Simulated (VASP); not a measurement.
## Al2O3: relaxation of cell and atoms with PBE

Al2O3:

```
CELL_PARAMETERS angstrom
1.50084 0.86651 5.76671
-1.50084 0.86651 5.76671
0.00000 -1.73302 5.76671
ATOMIC_POSITIONS crystal
Al 0.30674 0.30674 0.30674
Al 0.80706 0.80706 0.80706
O 0.19349 0.19349 0.19349
O 0.41788 0.41788 0.41788
O 0.97183 0.97183 0.97183
```

Measurements of this composition are mostly on another form, of space group No. 167.

```
Program                : VASP 6.6.1
Task                   : relaxation of cell and atoms
Functional             : PBE
Potentials or basis    : VASP PAW PBE potentials, release 64 (Al, O)
Cutoff                 : 600 eV
k mesh                 : 7 × 7 × 7
Occupations            : fermi-dirac, width 0.05 eV
Spin                   : no spin polarisation
Further INCAR settings : ALGO = Fast; EDIFF = 1e-06; IBRION = 2; EDIFFG = -0.005; NSW = 60; ISIF = 3
```

The relaxed volume is 9.29 Å³/atom, the relaxed cell is a = 6.088 Å, b = 6.088 Å, c = 6.088 Å, α = 28.86°, β = 28.86°, γ = 28.86° and the space group after relaxing (to 0.05 Å) is R3m (No. 160). The energy gained by relaxing is 6.5 meV/atom, the ionic steps are 9 and the pressure after relaxing is 0.0 GPa. The band gap on the k mesh is 4.02 eV, direct.

Forces in eV/Å, atoms in the order of the input:
```
Al   0.000  0.000  0.002
Al   0.000  0.000  0.001
O    0.000  0.000 -0.002
O    0.000  0.000  0.000
O    0.000  0.000  0.000
```

The path:
```csv
step,energy change (eV),largest force (eV/Å),pressure (GPa),volume (Å³)
1,0.0000,0.0762,7.38,45.00
2,-0.0084,0.1702,-5.64,47.75
3,-0.0324,0.0630,0.07,46.44
4,-0.0324,0.0656,-0.09,46.47
5,-0.0327,0.0152,-0.15,46.51
6,-0.0327,0.0130,-0.15,46.50
7,-0.0327,0.0080,0.08,46.45
8,-0.0327,0.0080,0.02,46.46
9,-0.0327,0.0024,0.01,46.47
```

Final structure:
```
Al O
1.0
     1.51683    0.87574    5.83026
    -1.51683    0.87574    5.83026
     0.00000   -1.75149    5.83026
Al O
2 3
Direct
  0.30677 0.30677 0.30677
  0.80704 0.80704 0.80704
  0.19348 0.19348 0.19348
  0.41788 0.41788 0.41788
  0.97182 0.97182 0.97182
```

Levels at points of the mesh, in eV from the valence-band top:
| k point | band 10 | band 11 | band 12 | band 13 | band 14 | band 15 |
| --- | --- | --- | --- | --- | --- | --- |
| (0.00, 0.00, 0.00) | -0.97 | -0.97 | 0.00 | 4.02 | 7.48 | 7.65 |

It took 3.5 min on 1 thread of Intel(R) Xeon(R) 6975P-C (Granite Rapids), on a shared host, peak memory 0.35 GiB.

Caveat: an odd mesh through Γ misses points on the zone boundary, where band edges often lie.
